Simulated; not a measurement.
The cell is a 3-atom cell of CdCl2 started from a crystallographic database; cell and atoms were relaxed with r2SCAN+rVV10. Cd is surrounded by 6 Cl at 2.64 Å; Cl is surrounded by 3 Cd at 2.64 Å.

Space group R-3m:H (No. 166). a = 3.833 Å, b = 3.833 Å, c = 17.462 Å, α = 90.00°, β = 90.00°, γ = 120.00°
```tsv
atom	site	symmetry	x	y	z
Cd	3a	-3m	0.0000	0.0000	0.0000
Cl	6c	3m	0.3333	0.6667	0.9178
```

3 runs of a plane-wave code on this cell differ in the functional (and in the settings that go with it). Levels are in eV from each run's valence top; v1 is the last filled band, c1 the first empty one.

Run A, mean stress +5.5 GPa (compression positive):

| point | v2 | v1 | c1 | c2 |
| --- | --- | --- | --- | --- |
| Γ | -0.25 | -0.19 | 12.48 | 14.83 |
| T | -0.09 | -0.09 | 13.89 | 14.93 |
| H₂ | -0.61 | -0.44 | 14.99 | 17.04 |
| L | -0.92 | -0.42 | 14.60 | 16.25 |

Run B, mean stress -2.7 GPa (compression positive):

| point | v2 | v1 | c1 | c2 |
| --- | --- | --- | --- | --- |
| Γ | -0.21 | -0.21 | 3.18 | 5.82 |
| T | -0.09 | -0.09 | 4.37 | 5.87 |
| H₂ | -0.49 | -0.36 | 5.03 | 7.78 |
| L | -0.70 | -0.36 | 4.78 | 7.07 |

Run C, mean stress +0.9 GPa (compression positive):

| point | v2 | v1 | c1 | c2 |
| --- | --- | --- | --- | --- |
| Γ | -0.22 | -0.22 | 4.16 | 6.79 |
| T | -0.10 | -0.10 | 5.25 | 6.90 |
| H₂ | -0.48 | -0.35 | 5.91 | 8.75 |
| L | -0.68 | -0.35 | 5.66 | 8.03 |

Problem. Match the runs to LDA, r2SCAN, Hartree-Fock.

Solution. A is Hartree-Fock, B is LDA, C is r2SCAN. In order of the gap: LDA 3.18, r2SCAN 4.16, Hartree-Fock 12.48 eV.

(Simulation; spin polarisation is off.)

Spin-orbit coupling is left out.

The stress of a hybrid is loosely converged in these runs.

Timing: 6 timed runs behind this (inputs of 3 atoms) took 3.8 s to 5.1 min of wall time each (median 9.8 s), on 2 threads of Intel Xeon Platinum 8488C (Sapphire Rapids). Among them: LDA single point, 3.8 s; r2SCAN single point, 7.3 s; r2SCAN+rVV10 relaxation, 55 s. Launch command: `dft run input.yaml --threads 2 --pin off --max-ram 2211MiB --backend cpu --events-out ev --progress --plain --runs-dir out`. Each time covers all that its run computed. The hosts were shared, so the times are rough. The program was a development build.
